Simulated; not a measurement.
Crystal: CrIr3.

```
CELL_PARAMETERS angstrom
3.81414 0.00000 0.00000
0.00000 3.81414 0.00000
0.00000 0.00000 3.81414
ATOMIC_POSITIONS crystal
Ir 0.50000 0.00000 0.50000
Ir 0.50000 0.50000 0.00000
Ir 0.00000 0.50000 0.50000
Cr 0.00000 0.00000 0.00000
```

The cell comes from a database or a generator and needn't be the stable form of this composition.

Base run:

- Program: an electronic-structure code
- Functional: LDA
- Potentials or basis: all-electron LAPW, scalar-relativistic
- Cutoff: 266 eV
- Density cutoff: 1065 eV
- Basis error allowed: 0.002 eV/atom
- k mesh: 7 × 7 × 7
- Occupations: fermi-dirac, width 0.05 eV
- Spin: collinear spin, ferromagnetic start
- Starting moments: [0.6, 0.6, 0.6, 3.0] μB

Its results: pressure -15.9 GPa; net moment 1.07 μB per cell; site moments Ir -0.16; Cr +1.54 μB.

Task: After a change of settings the same cell gave: pressure -1.9 GPa; net moment 1.20 μB per cell; site moments Ir -0.40; Cr +2.40 μB. Which change was it?
A. functional from LDA to r2SCAN
B. functional from LDA to PBEsol
C. functional from LDA to PBEsol; basis error allowed from 0.002 eV/atom to 0.001 eV/atom

Result: A.

Not every run made on this cell is shown here.

Wall time of the runs with 4 atoms in the input: PBEsol single point, 15 s; LDA band structure, 58 s; PBEsol band structure, 62 s; r2SCAN band structure, 95 s. They ran on 4 threads of AMD EPYC (Zen 3) or Intel Xeon 6975P-C (Granite Rapids). The times give a sense of scale, and aren't a controlled comparison. The hosts were shared, and the program was a development build.
